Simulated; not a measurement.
A 4-atom cell of SrGaSiH started from a crystallographic database with hydrogen sites as listed, relaxed with r2SCAN. It is trigonal, P3m1 (No. 156); conventional cell a = 4.166 Å, c = 4.979 Å, 18.71 Å³ an atom. Sr has 3 H at 2.46 Å and 6 Si at 3.28–3.65 Å; Ga has 1 H at 1.74 Å and 3 Si at 2.46 Å; Si has 3 Ga at 2.46 Å and 6 Sr at 3.28–3.65 Å; H has 1 Ga at 1.74 Å and 3 Sr at 2.46 Å.

```
CELL_PARAMETERS angstrom
4.16632 0.00000 0.00000
-2.08316 3.60814 0.00000
0.00000 0.00000 4.97856
ATOMIC_POSITIONS crystal
Sr 0.00000 0.00000 0.99988
Ga 0.66667 0.33333 0.55004
Si 0.33333 0.66667 0.44753
H 0.66667 0.33333 0.89945
```

4 runs of a plane-wave code on this cell differ in the functional (and in the settings that go with it). Levels are in eV from each run's valence top; v1 is the last filled band, c1 the first empty one.

Run A, mean stress +0.3 GPa (compression positive):

| point | v2 | v1 | c1 | c2 |
| --- | --- | --- | --- | --- |
| Γ | -0.60 | -0.60 | 1.61 | 3.92 |
| M | -1.82 | -0.78 | 0.94 | 2.41 |
| K | -3.32 | -0.87 | 1.40 | 3.26 |
| A | -0.15 | 0.00 | 2.03 | 2.47 |
| L | -2.14 | -1.76 | 1.97 | 3.86 |
| H | -3.51 | -1.42 | 2.99 | 5.25 |

Run B, mean stress +0.1 GPa (compression positive):

| point | v2 | v1 | c1 | c2 |
| --- | --- | --- | --- | --- |
| Γ | -0.61 | -0.61 | 2.22 | 4.59 |
| M | -1.84 | -0.79 | 1.56 | 3.05 |
| K | -3.37 | -0.89 | 2.03 | 3.92 |
| A | -0.14 | -0.01 | 2.66 | 3.11 |
| L | -2.18 | -1.84 | 2.62 | 4.53 |
| H | -3.59 | -1.49 | 3.64 | 5.95 |

Run C, mean stress +1.0 GPa (compression positive):

| point | v2 | v1 | c1 | c2 |
| --- | --- | --- | --- | --- |
| Γ | -0.62 | -0.62 | 0.97 | 3.22 |
| M | -1.69 | -0.77 | 0.47 | 1.76 |
| K | -2.99 | -0.83 | 0.87 | 2.63 |
| A | -0.18 | 0.00 | 1.24 | 1.82 |
| L | -2.01 | -1.60 | 1.40 | 3.11 |
| H | -3.21 | -1.27 | 2.36 | 4.28 |

Run D, mean stress -3.3 GPa (compression positive):

| point | v2 | v1 | c1 | c2 |
| --- | --- | --- | --- | --- |
| Γ | -0.72 | -0.72 | 0.80 | 3.11 |
| M | -1.77 | -0.84 | 0.33 | 1.58 |
| K | -3.03 | -0.91 | 0.72 | 2.47 |
| A | -0.27 | 0.00 | 1.01 | 1.68 |
| L | -2.10 | -1.69 | 1.27 | 2.93 |
| H | -3.29 | -1.33 | 2.14 | 4.11 |

Problem. Match the runs to LDA, PBE, HSE06, PBE0.

Solution. A is HSE06, B is PBE0, C is PBE, D is LDA. In order of the gap: LDA 0.33, PBE 0.47, HSE06 0.94, PBE0 1.56 eV.

(Simulation; spin polarisation is off.)

The program warns that its thresholds are loose for a hybrid's stress.

The meshes of the hybrids are coarse, so their gaps aren't converged to the digits shown.

Wall times with 4 atoms in the input: LDA single point, 4.3 s; PBE band structure, 5.7 s; PBE relaxation, 6.4 s; r2SCAN relaxation, 20 s; PBE0 single point, 65 s; HSE06 single point, 66 s. They ran on 2 threads of Intel Xeon 6975P-C (Granite Rapids). Launch command: `dft run input.yaml --threads 2 --pin off --max-ram 2211MiB --backend cpu --events-out ev --progress --plain --runs-dir out`. The times give a sense of scale, and aren't a controlled comparison. The hosts were shared, so the times are rough. The program was a development build.
